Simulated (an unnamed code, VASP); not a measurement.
# LiCl in two plane-wave programs

Wanted: the spread between two codes on one cell, functional and k mesh. The cell is taken from a series of runs on this material, whose earlier steps may have relaxed, scaled, displaced or heated it; both programs get it as it stands.

Method: plane waves, with VASP 6.6.1 beside it; r2SCAN, in the unnamed code.

## (1) The structure

It takes space group Fm-3m (No. 225, cubic). Conventional cell: a = 5.143 Å, b = 5.143 Å, c = 5.143 Å, α = 90.00°, β = 90.00°, γ = 90.00°. Li has 6 Cl at 2.57 Å nearest. Nearest to Cl lie 6 Li at 2.57 Å. Farther neighbours and most contacts between anions are not listed.

## (2) the unnamed code: single point, r2SCAN

The unnamed code runs on its PAW soft_1 files.

With cell and atoms fixed, the geometry can't cause a difference; cores, projectors, grids and the points listed under the comparison can.

input.yaml reads:

```yaml
crystal:
  lattice:
    - [0.0, 2.5715, 2.5715]
    - [2.5715, 0.0, 2.5715]
    - [2.5715, 2.5715, 0.0]
  atoms:
    - { symbol: Li, position: [0.0, 0.0, 0.0] }
    - { symbol: Cl, position: [0.5, 0.5, 0.5] }
kpoints:
  mp_grid: { grid: [8, 8, 8] }
  band_path:
    path:
      - [[0.0, 0.0, 0.0], [0.5, 0.0, 0.5], [0.5, 0.25, 0.75], [0.375, 0.375, 0.75], [0.0, 0.0, 0.0], [0.5, 0.5, 0.5], [0.625, 0.25, 0.625], [0.5, 0.25, 0.75], [0.5, 0.5, 0.5], [0.375, 0.375, 0.75]]
      - [[0.625, 0.25, 0.625], [0.5, 0.0, 0.5]]
    npoints: 6
scf:
  occupations: { method: fixed }
  n_extra_bands: 6
hamiltonian:
  xc: r2scan
  pseudopotentials: { kind: paw, paw: { folder: soft_1 } }
output:
  optics:
    e_range: [0, 14]
    de: 0.025
    sigma: 0.1
    nscf_kmesh: { grid: [12, 12, 12] }
    kdotp_interpolation: "on"
    bands: { spectra_wanted_up_to: 14 }
  write_bands: true
```

Run with:

```console
> dft run input.yaml --threads 4 --pin off --max-ram 8192MiB --backend cpu --events-out ev --progress --plain --runs-dir out
```

Numbers of over 12 decimals in the logs are rounded to 6 here.

The program printed:

```text
scf.n_extra_bands = 6 over 5 filled bands (N_el = 10.0): the run solves 11 bands
Engine: dft, x86_64-unknown-linux-gnu
Pseudopotentials: kind: paw
Pseudopotential: Li, paw, valence charge 3, recommended cutoff 500 eV (meta_gga), soft_1/Li.paw
Pseudopotential: Cl, paw, valence charge 7, recommended cutoff 500 eV (meta_gga), soft_1/Cl.paw
Functional definition: r2SCAN
  parameter k0 = 0.174
  parameter k1 = 0.065
  parameter a1 = 4.9479
  exchange = r2scan_x(k0 = k0, k1 = k1, a1 = a1)
  correlation = r2scan_c
Crystal: 2 atoms, lattice volume = 34.009 Å³
Basis set: ecut = 500 eV, 869 PW (Γ), exchange–correlation on 108×108×108 points (64 copies of the dense FFT grid, shifted against one another)
Bands: 11, of which v1, the nominal top of the filled ones, is band 5 counted from 1 (4 counted from 0)
Symmetry: 48 space group operations
Space group: Fm-3m (ITA 225), of the structure as read, at distance tolerance 3.2e-5 Å
k-points: 29 of 512
Non-local potential: Li, projectors of the file, l = 0: 3, l = 1: 2, l = 2: 1
Non-local potential: Cl, projectors of the file, l = 0: 2, l = 1: 2, l = 2: 1
PAW form: soft (Blöchl's): semilocal exchange-correlation on the pseudo side does not see the compensation charge
PAW frozen core: Cl, regenerated for the run's functional (the file was generated under x = pbe(κ = 0.804, μ = 0.219515), c = pbe(β = 0.066725))
PAW one-centre angular grid: Li, 302 points (default); XC on 295 of its mesh's 2161 points in the sphere
PAW one-centre angular grid: Cl, 302 points (default); XC on 160 Gauss nodes
Initial density: superposition of atomic densities (chi_scale 0.1, normalization cell, long waves kept (reshape's long-wave potential 0.00 eV rms))
Initial wavefunctions: pseudopotential atomic-orbital guess
Functional: x = r2scan, c = r2scan; τ floored in thin density (d = 2e-4 eV/Å³)
iter 1 solved again at ethr=1.97e-3 eV; its pass at ethr=3.10e-3 eV (dr2=1.97e-1 eV) is discarded
SCF iter   1: F=—  HF=-1292.582908 eV  |F-HF|=—  |Δ(HF+E_count)|=         —  Δρ=3.08e-2  dr2=2.03e-1  dr2_τ=1.09e-3  ethr=1.97e-3  ⟨swp⟩=1.0  Hψ=2460  notcnv=0  defer=77
preconditioner: auto → none  [insulator: Δε(μ)=6.706 eV  Ē_g=16.640 eV  n_scr=8 (ndim 8)  ℏωp=18.0 eV  f_vac=0.000  ε∞_Penn≈2.2]
SCF iter   2: F=—  HF=-1292.749098 eV  |F-HF|=—  |Δ(HF+E_count)|=   1.66e-1  Δρ=1.43e-2  dr2=4.40e-2  dr2_τ=1.03e-3  ethr=1.97e-3  ⟨swp⟩=2.2  Hψ=368  notcnv=0  defer=87
SCF iter   3: F=—  HF=-1292.791252 eV  |F-HF|=—  |Δ(HF+E_count)|=   4.22e-2  Δρ=2.38e-3  dr2=1.54e-3  dr2_τ=4.22e-4  ethr=4.40e-4  ⟨swp⟩=2.4  Hψ=460  notcnv=0  defer=96
SCF iter   4: F=—  HF=-1292.791355 eV  |F-HF|=—  |Δ(HF+E_count)|=   1.03e-4  Δρ=3.99e-4  dr2=3.65e-5  dr2_τ=3.85e-6  ethr=1.54e-5  ⟨swp⟩=3.1  Hψ=480  notcnv=0  defer=111
SCF iter   5: F=—  HF=-1292.791397 eV  |F-HF|=—  |Δ(HF+E_count)|=   4.22e-5  Δρ=3.50e-5  dr2=5.13e-7  dr2_τ=1.32e-7  ethr=3.65e-7  ⟨swp⟩=2.0  Hψ=473  notcnv=0  defer=111
SCF iter   6: F=—  HF=-1292.791397 eV  |F-HF|=—  |Δ(HF+E_count)|=   4.81e-7  Δρ=3.15e-6  dr2=2.58e-9  dr2_τ=1.04e-9  ethr=5.13e-9  ⟨swp⟩=2.0  Hψ=418  notcnv=0  defer=48
SCF iter   7: F=—  HF=-1292.791397 eV  |F-HF|=—  |Δ(HF+E_count)|=   1.31e-9  Δρ=3.55e-7  dr2=2.81e-11  dr2_τ=4.98e-12  ethr=2.58e-11  ⟨swp⟩=2.2  Hψ=405  notcnv=0  defer=48
SCF iter   8: F=-1292.791397 eV  HF=-1292.791397 eV  |F-HF|=0.00e0  |Δ(HF+E_count)|=  2.86e-11  Δρ=2.86e-8  dr2=1.89e-13  dr2_τ=4.15e-14  ethr=1.00e-12  ⟨swp⟩=9.3  Hψ=1769  notcnv=0
SCF 1 converged in 8 iterations: F = -1292.791397 eV  dr2 = 1.89e-13
  greatest PAW one-centre occupation: 0.999 electrons in one spin orbital (limit 2), on the Li atom at site 0 (counted from 0), in its partial waves of l = 0
NSCF: frozen V_eff on 62 k-points
NSCF: frozen V_eff on 72 k-points
[...]
output.optics: what the bands over the 16 summed would add to eps1, eps2 and the energy-loss function is held between a lower and an upper bound (5 Lanczos steps). eps1, eps2 and their loss function (loss_summed_bands) are given on every row as the summed bands alone make them. Along an axis, on a row where the two bounds hold the loss function to about 1 % of the greater of itself and 0.5 % of |1/eps|, its cell (loss_completed) is given, with the completed eps1 and eps2 that it is formed of (a cell that is left empty reads nan in the table and null in the record). The two bounds hold it so along every axis on all 561 rows up to 14.000 eV. [rest of the remark cut]
SCF converged after 8 iterations
Free energy (F): -1292.791397 eV
Harris-Foulkes:  -1292.791397 eV  (|F-HF|=0.00e0)
Internal energy: -1292.791397 eV  (E = F + TS)
E sigma→0 (E₀):  -1292.791397 eV
Fermi energy:    1.237971 eV
--- Per-component energies (eV) ---
  E_band       = -111.511638
  E_kinetic    = 169.801526
  E_local      = -328.583891  (includes V_loc(G=0)·N_el)
  E_nonlocal   = 11.237432
  E_hartree    = 96.633134
  E_xc         = -113.258267
  E_vxc        = -141.382265  (∫ρ·V_xc dr)
  E_paw        = -692.140846  (= ΣΔE_a)
  E_vpaw       = -23.246694  (= ΣTr[D̂ρ^β])
  E_aug_tail   = 0.000152  (compensation charges beyond the density's cutoff)
  E_vtau       = 7.395839  (kinetic-family band-sum trace: ∫τ·v_τ [+ j·A + Jᵃ·Aᵃ] dr)
  E_ewald      = -436.344230
  E_core_change = -0.136407  (= ΣΔE_core)
  E_smearing   = -0.000000  (= −TS)
  E_closure    = -0.000000  (closes the sum)
  Σ components = -1292.791397   (vs F -1292.791397, Δ=0.00e0)
--- Band table (eV; the first three rows and the last of 29) ---
  k-point 0: bands = [... 1 lower, -12.7216, 1.2380, 1.2380, 1.2380, 8.4171, 13.7380, 13.7380, 13.7380, ... 2 higher]
  k-point 1: bands = [... 1 lower, -12.6447, 0.7193, 1.1949, 1.1949, 8.8797, 13.0430, 13.7275, 13.7275, ... 2 higher]
  k-point 2: bands = [... 1 lower, -12.4490, -0.3381, 1.0962, 1.0962, 9.2813, 12.6814, 12.6814, 12.9921, ... 2 higher]
  k-point 28: bands = [... 1 lower, -11.9072, -0.8767, -0.8767, 0.1689, 11.5146, 12.2593, 12.4052, 12.4052, ... 2 higher]
```

The job ended after 3.5 s (4 threads of Intel Xeon Platinum 8559C (Emerald Rapids), shared host; peak memory 0.7 GiB).

## (3) VASP: single point, r2SCAN

The same cell, functional and mesh now go to VASP, with its own data sets.

Lines of VASP's logs that name or quote its potential files are left out.

INCAR reads:

```
SYSTEM = LiCl
ALGO = Normal ; EDIFF = 1E-6
ENCUT = 520 ; ISIF = 2
ISMEAR = 0 ; LASPH = .True.
LCHARG = .False. ; LMIXTAU = .True.
LREAL = .False. ; LWAVE = .False.
METAGGA = R2SCAN ; NBANDS = 12
NELM = 60 ; PREC = Accurate
SIGMA = 0.01
```

POSCAR reads:

```
LiCl
1.0
    0.0000000000      2.5715000000      2.5715000000
    2.5715000000      0.0000000000      2.5715000000
    2.5715000000      2.5715000000      0.0000000000
Li Cl
1 1
Direct
    0.0000000000      0.0000000000      0.0000000000
    0.5000000000      0.5000000000      0.5000000000
```

KPOINTS reads:

```
k-points
0
Gamma
  8 8 8
  0 0 0
```

Potentials, in the order of the species: Li_sv and Cl (PBE family, release 64).

Run with:

```console
> mpirun -np 1 vasp_std > vasp.out
```

The program printed:

```text
[banner, memory and clock lines left out]
POSCAR found type information on POSCAR LiCl
 POSCAR found :  2 types and       2 ions
|                                                                             |
|                                                                             |
|     You enforced a specific xc type in the INCAR file but a different       |
|     [... a line on the potential file left out ...]
|     I HOPE YOU KNOW WHAT YOU ARE DOING!                                     |
|                                                                             |

 LDA part: xc-table for (None), standard interpolation
 POSCAR, INCAR and KPOINTS ok, starting setup
 FFT: planning ... GRIDC
 FFT: planning ... GRID_SOFT
 FFT: planning ... GRID
 WAVECAR not read
 entering main loop
N       E                     dE             d eps       ncg     rms          rms(c)
DAV:   1     0.356020730325E+02    0.35602E+02   -0.43529E+03   696   0.787E+02
DAV:   2    -0.118997105460E+02   -0.47502E+02   -0.45698E+02   864   0.148E+02
DAV:   3    -0.145043217201E+02   -0.26046E+01   -0.25973E+01   940   0.358E+01
DAV:   4    -0.145705321544E+02   -0.66210E-01   -0.66194E-01   964   0.575E+00
DAV:   5    -0.145713374520E+02   -0.80530E-03   -0.80529E-03   940   0.557E-01    0.256E+00
DAV:   6    -0.124791665630E+02    0.20922E+01   -0.58532E-01   956   0.584E+00    0.279E+00
DAV:   7    -0.125340350887E+02   -0.54869E-01   -0.22259E-01   812   0.431E+00    0.371E-01
DAV:   8    -0.126664849121E+02   -0.13245E+00   -0.18061E-01   696   0.415E+00    0.886E-01
DAV:   9    -0.125496797372E+02    0.11681E+00   -0.46290E-02   760   0.227E+00    0.779E-01
DAV:  10    -0.125719935596E+02   -0.22314E-01   -0.17423E-02   840   0.135E+00    0.191E-01
DAV:  11    -0.125848616960E+02   -0.12868E-01   -0.68377E-03   720   0.980E-01    0.974E-02
DAV:  12    -0.125812974350E+02    0.35643E-02   -0.16967E-03   952   0.451E-01    0.117E-01
DAV:  13    -0.125850274221E+02   -0.37300E-02   -0.34683E-03   712   0.643E-01    0.228E-02
DAV:  14    -0.125853563900E+02   -0.32897E-03   -0.18925E-04   748   0.156E-01    0.247E-02
DAV:  15    -0.125853222203E+02    0.34170E-04   -0.68073E-06   888   0.275E-02    0.128E-02
DAV:  16    -0.125852745226E+02    0.47698E-04   -0.42997E-06   748   0.242E-02    0.334E-03
DAV:  17    -0.125852881453E+02   -0.13623E-04   -0.65067E-07   772   0.990E-03    0.323E-03
DAV:  18    -0.125852888869E+02   -0.74159E-06   -0.27048E-07   700   0.614E-03
   1 F= -.12585289E+02 E0= -.12585289E+02  d E =-.157663E-31
```

Hardware: 1 MPI rank of an x86-64 processor (model not recorded), shared host.

From OUTCAR (step 3):

```text
 ion  position               nearest neighbor table
   1  0.000  0.000  0.000-   2 2.57   2 2.57   2 2.57   2 2.57   2 2.57   2 2.57
   2  0.500  0.500  0.500-   1 2.57   1 2.57   1 2.57   1 2.57   1 2.57   1 2.57

----------------------------------------------------------------------------------------

  volume of cell :      34.0087

  direct lattice vectors                    reciprocal lattice vectors
     0.000000000  2.571500000  2.571500000    -0.194439043  0.194439043  0.194439043
     2.571500000  0.000000000  2.571500000     0.194439043 -0.194439043  0.194439043
     2.571500000  2.571500000  0.000000000     0.194439043  0.194439043 -0.194439043

 Following reciprocal coordinates:
            Coordinates               Weight
  0.000000  0.000000  0.000000      1.000000
  0.125000  0.000000  0.000000      8.000000
  0.250000  0.000000  0.000000      8.000000
  0.375000  0.000000  0.000000      8.000000
  0.500000  0.000000  0.000000      4.000000
  0.125000  0.125000  0.000000      6.000000
  0.250000  0.125000  0.000000     24.000000
  0.375000  0.125000  0.000000     24.000000
  0.500000  0.125000  0.000000     24.000000
 -0.375000  0.125000  0.000000     24.000000
 -0.250000  0.125000  0.000000     24.000000
 -0.125000  0.125000  0.000000     12.000000
  0.250000  0.250000  0.000000      6.000000
  0.375000  0.250000  0.000000     24.000000
  0.500000  0.250000  0.000000     24.000000
 -0.375000  0.250000  0.000000     24.000000
 -0.250000  0.250000  0.000000     12.000000
  0.375000  0.375000  0.000000      6.000000
  0.500000  0.375000  0.000000     24.000000
 -0.375000  0.375000  0.000000     12.000000
  0.500000  0.500000  0.000000      3.000000
  0.375000  0.250000  0.125000     24.000000
  0.500000  0.250000  0.125000     48.000000
 -0.375000  0.250000  0.125000     24.000000
 [... further k-points ...]
   k-points           NKPTS =     29   k-points in BZ     NKDIM =     29   number of bands    NBANDS=     12
   number of dos      NEDOS =    301   number of ions     NIONS =      2
[...]
band No.  band energies     occupation
      1     -44.6966      2.00000
      2     -13.2201      2.00000
      3      -2.5533      2.00000
      4      -0.5301      2.00000
      5      -0.2807      2.00000
      6       8.2831      0.00000
      7      10.3247      0.00000
      8      10.9449      0.00000
      9      13.4868      0.00000
     10      16.8684      0.00000
     11      18.2403      0.00000
     12      19.4500      0.00000

 k-point    10 :      -0.3750    0.1250    0.0000
  band No.  band energies     occupation
      1     -44.6967      2.00000
      2     -13.2521      2.00000
      3      -2.4316      2.00000
      4      -0.6228      2.00000
      5      -0.1514      2.00000
      6       8.3284      0.00000
      7      10.6258      0.00000
      8      10.7737      0.00000
      9      13.2621      0.00000
     10      16.4898      0.00000
     11      17.8687      0.00000
     12      18.8476      0.00000

 k-point    11 :      -0.2500    0.1250    0.0000
  band No.  band energies     occupation
      1     -44.6974      2.00000
      2     -13.4292      2.00000
      3      -1.7522      2.00000
      4      -0.5454      2.00000
      5       0.0117      2.00000
      6       8.6388      0.00000
      7      11.1553      0.00000
      8      11.2013      0.00000
      9      12.0692      0.00000
     10      14.6012      0.00000
     11      16.9812      0.00000
     12      17.7173      0.00000

 k-point    12 :      -0.1250    0.1250    0.0000
  band No.  band energies     occupation
      1     -44.6983      2.00000
      2     -13.6331      2.00000
      3      -0.8918      2.00000
      4      -0.2651      2.00000
      5       0.1136      2.00000
      6       8.3929      0.00000
      7      11.3756      0.00000
      8      12.1962      0.00000
      9      12.3563      0.00000
     10      13.4331      0.00000
     11      15.4906      0.00000
     12      16.8269      0.00000

 [... further k-points ...]

------------------------ aborting loop because EDIFF is reached ----------------------------------------

  FORCE on cell =-STRESS in cart. coord.  units (eV):
  Direction    XX          YY          ZZ          XY          YZ          ZX
  --------------------------------------------------------------------------------------
  augment     0.97317     0.97317     0.97317     0.00080     0.00080     0.00080
  -------------------------------------------------------------------------------------
  Total       -0.2393116     -0.2393116     -0.2393116      0.0000000     -0.0000000      0.0000000
  in kB      -11.2741757    -11.2741757    -11.2741757      0.0000000     -0.0000000      0.0000000
  external PRESSURE =     -11.2741757 kB  Pullay stress =       0.0000000 kB

 VOLUME and BASIS-vectors are now :
 -----------------------------------------------------------------------------
  energy-cutoff  :      520.00
  volume of cell :       34.01
      direct lattice vectors                 reciprocal lattice vectors
     0.000000000  2.571500000  2.571500000    -0.194439043  0.194439043  0.194439043
     2.571500000  0.000000000  2.571500000     0.194439043 -0.194439043  0.194439043
     2.571500000  2.571500000  0.000000000     0.194439043  0.194439043 -0.194439043

 POSITION                                       TOTAL-FORCE (eV/Angst)
 -----------------------------------------------------------------------------------
      0.00000      0.00000      0.00000         0.000000     -0.000000     -0.000000
      2.57150      2.57150      2.57150        -0.000000      0.000000      0.000000
 -----------------------------------------------------------------------------------
    total drift:                                0.000000      0.000000      0.000000

  FREE ENERGIE OF THE ION-ELECTRON SYSTEM (eV)
  ---------------------------------------------------
  free  energy   TOTEN  =       -12.5852888869 eV

  energy  without entropy=      -12.5852888869  energy(sigma->0) =      -12.58528889

[... 12 further parts left out ...]
```

The run ends at a pressure of -1.13 GPa.

## (4) Comparison

Known differences besides the potentials themselves: VASP keeps PBE cores, the unnamed code makes them for the functional; fixed occupations in the unnamed code, narrow Gaussian smearing in VASP; the cutoff is 500 eV in the unnamed code and 520 eV in VASP. Total energies have different zeros and are not compared.

Both answers:

```csv
quantity,unnamed code,VASP,difference
gap on the k mesh (eV),7.179,7.245,-0.066
```

A gap on the mesh is an upper bound, since the band edges may lie between its points.

## (5) Results

```json
{
 "difference in gap on the k mesh (single point, r2SCAN)": "-0.066 eV"
}
```

The difference in gap on the k mesh is -0.066 eV (single point, r2SCAN), within the 0.08 eV picked in this series as the mark of a large difference. Such differences can come from data sets, numerical settings and the points named under the comparisons, not from the functional's error against experiment.

[Lines on the potential files, build, host, timing and source positions are cut from VASP's logs without a mark.]

[Logs are printed without paths, hosts, clocks, repeated set-up lines and the standing remarks that a program may print on its own settings, such as how far it seeks lower states.]

[Hosts, paths, dates, database ids (printed as entryN), source tags and the programs' standing remarks are cut or masked in the printed files.]

[VASP runs that did not converge can be left out without a line of their own.]
